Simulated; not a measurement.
Na3MgPCO7: what a change does to the field gradients

Base: an entry of the Crystallography Open Database (COD; perhaps a calculated or model structure) whose atoms were relaxed with PBE, the cell held.

```yaml
crystal:
  lattice:
    - [5.15605, 0.00000, 0.00000]
    - [0.00000, 6.61646, 0.00000]
    - [-0.04746, 0.00000, 8.82650]
  atoms:
    - { symbol: Na, position: [0.74879, 0.99430, 0.26505] }
    - { symbol: Na, position: [0.25121, 0.49430, 0.73495] }
    - { symbol: Na, position: [0.25121, 0.00570, 0.73495] }
    - { symbol: Na, position: [0.74879, 0.50570, 0.26505] }
    - { symbol: Na, position: [0.76297, 0.25000, 0.91840] }
    - { symbol: Na, position: [0.23703, 0.75000, 0.08160] }
    - { symbol: Mg, position: [0.78218, 0.75000, 0.64656] }
    - { symbol: Mg, position: [0.21782, 0.25000, 0.35344] }
    - { symbol: P, position: [0.70736, 0.25000, 0.58515] }
    - { symbol: P, position: [0.29264, 0.75000, 0.41485] }
    - { symbol: C, position: [0.72995, 0.75000, 0.93685] }
    - { symbol: C, position: [0.27005, 0.25000, 0.06315] }
    - { symbol: O, position: [0.95735, 0.75000, 0.87474] }
    - { symbol: O, position: [0.04265, 0.25000, 0.12526] }
    - { symbol: O, position: [0.52670, 0.75000, 0.84924] }
    - { symbol: O, position: [0.47330, 0.25000, 0.15076] }
    - { symbol: O, position: [0.70627, 0.75000, 0.08218] }
    - { symbol: O, position: [0.29373, 0.25000, 0.91782] }
    - { symbol: O, position: [0.77930, 0.43832, 0.68195] }
    - { symbol: O, position: [0.22070, 0.93832, 0.31805] }
    - { symbol: O, position: [0.22070, 0.56168, 0.31805] }
    - { symbol: O, position: [0.77930, 0.06168, 0.68195] }
    - { symbol: O, position: [0.85033, 0.25000, 0.43166] }
    - { symbol: O, position: [0.14967, 0.75000, 0.56834] }
    - { symbol: O, position: [0.59090, 0.75000, 0.44615] }
    - { symbol: O, position: [0.40910, 0.25000, 0.55385] }
```

Atom numbers follow the list; atoms alike are taken as one site, whose name carries the number of the first.

The numbers come from a DFT calculation (PBE, plane waves and PAW, scalar-relativistic, 420 eV cutoff, Γ-centred 4×3×3 k-points, Fermi–Dirac smearing 0.02 eV).

Problem. Variant: atom 11 (C) moved by 0.05 Å along (0.050, 0.000, 0.000) Å. What happens to the gradients (10²¹ V/m²)?

Solution. 

```tsv
site	atoms	V_zz base	η base	V_zz variant	η variant
Na1	1, 4	-0.95	0.43	-0.97	0.43
Na2	2, 3	-0.95	0.43	-0.95	0.52
Na6	6	1.74	0.77	1.73	0.68
Mg7	7	0.58	0.13	0.47	0.41
Mg8	8	0.58	0.13	0.58	0.13
P9	9	0.29	0.76	0.26	0.72
C11	11	2.52	0.02	2.52	0.23
C12	12	2.52	0.02	2.52	0.02
O13	13	11.57	0.83	-10.31	1.00
O14	14	11.57	0.83	11.56	0.83
O15	15	11.75	0.75	12.66	0.63
O17	17	11.74	0.94	11.92	0.91
O19	19, 22	8.59	0.07	8.63	0.07
O24	24	8.93	0.09	8.97	0.08
```

The largest change of V_zz along a kept axis is on O15, from 11.75 to 12.66. The whole tensor moves most on O13, by 1.48 along its most changed direction. In per cent, |V_zz| changes by -1 to +1 on Na, -19 to 0 on Mg, 0 on C, 0 to +8 on O (all sites that start above 0.5, bar those whose gradient vanishes or changes sign or whose main axis turns by over 40°). Where |V_zz| stays above 0.1 and the axes keep their order, η moves most on Mg7, from 0.13 to 0.41. On O13 the largest principal value lies along another axis in the second run, so the two V_zz can't be compared directly. The table leaves out 8 of the 22 sites, with |V_zz| up to 11.76; their tensors move by 0.03 at most along any direction. The statements above cover all sites. The number of symmetry-distinct sites goes from 11 to 22.

For the variant: The atoms aren't relaxed after the move (largest force 3.4 eV/Å).

Cost: of two timed runs behind this (inputs of 26 atoms), the shorter took 87 s of wall time and the longer 3.1 min, on one thread of Arm Neoverse V1. Launch command: `dft run input.yaml --threads 1 --pin off --max-ram 3072MiB --backend cpu --events-out ev --progress --plain --runs-dir out`. The hosts were shared with other jobs. The program was a development build.
